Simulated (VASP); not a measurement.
Set up this calculation in VASP 6.6.1, as the native input.

```yaml
Task: single point
Functional: PBE
Potentials_or_basis: VASP PAW PBE potentials, release 64 (Br_GW, H_GW)
Cutoff: 400 eV
k_mesh: 4 × 3 × 3
Occupations: gaussian, width 0.02 eV
Spin: no spin polarisation
Further_INCAR_settings: ALGO = Normal; EDIFF = 1e-07; NBANDS = 11
```

The structure of HBr lies in POSCAR:

```
HBr
1.0
    3.3537760000      0.0000000000      0.0000000000
    1.6768880000      4.0388150000      0.0000000000
    1.6768880000      0.0000000000      4.2544000000
Br H
1 1
Direct
    0.5097660000      0.9972760000      0.9887460000
    0.0152700000      0.0012570000      0.9965290000
```

The cell comes from a database or a generator and needn't be the stable form of this composition.

One way to write it, as run:

INCAR

```
ALGO = Normal
EDIFF = 1E-7
ENCUT = 400
GGA = PE
ISIF = 2
ISMEAR = 0
LASPH = True
LCHARG = False
LREAL = False
LWAVE = False
NBANDS = 11
NELM = 100
PREC = Accurate
SIGMA = 0.02
```

KPOINTS

```
k-points
0
Gamma
  4 3 3
```

Potentials or basis: VASP PAW PBE potentials, release 64 (Br_GW, H_GW).

The run is started by

```bash
$ cat potpaw_PBE.64/Br_GW/POTCAR potpaw_PBE.64/H_GW/POTCAR > POTCAR
$ mpirun -np 1 vasp_std > vasp.out
```

It gave:

The pressure is 0.5 GPa and the largest force is 1.226 eV/Å. The band gap on the k mesh is 1.56 eV, indirect (least direct gap 1.83 eV).

Caveat: the k mesh is coarse (spacing up to 0.54 Å⁻¹), so the values aren't converged; an odd mesh through Γ misses points on the zone boundary, where band edges often lie; forces of over 1 eV/Å show positions far from the minimum, so gaps and moduli don't describe the material at rest.

Wall time 14 s on 1 thread of AMD EPYC 7R43 64-Core Processor (Zen 3) (shared host), peak memory 0.11 GiB.
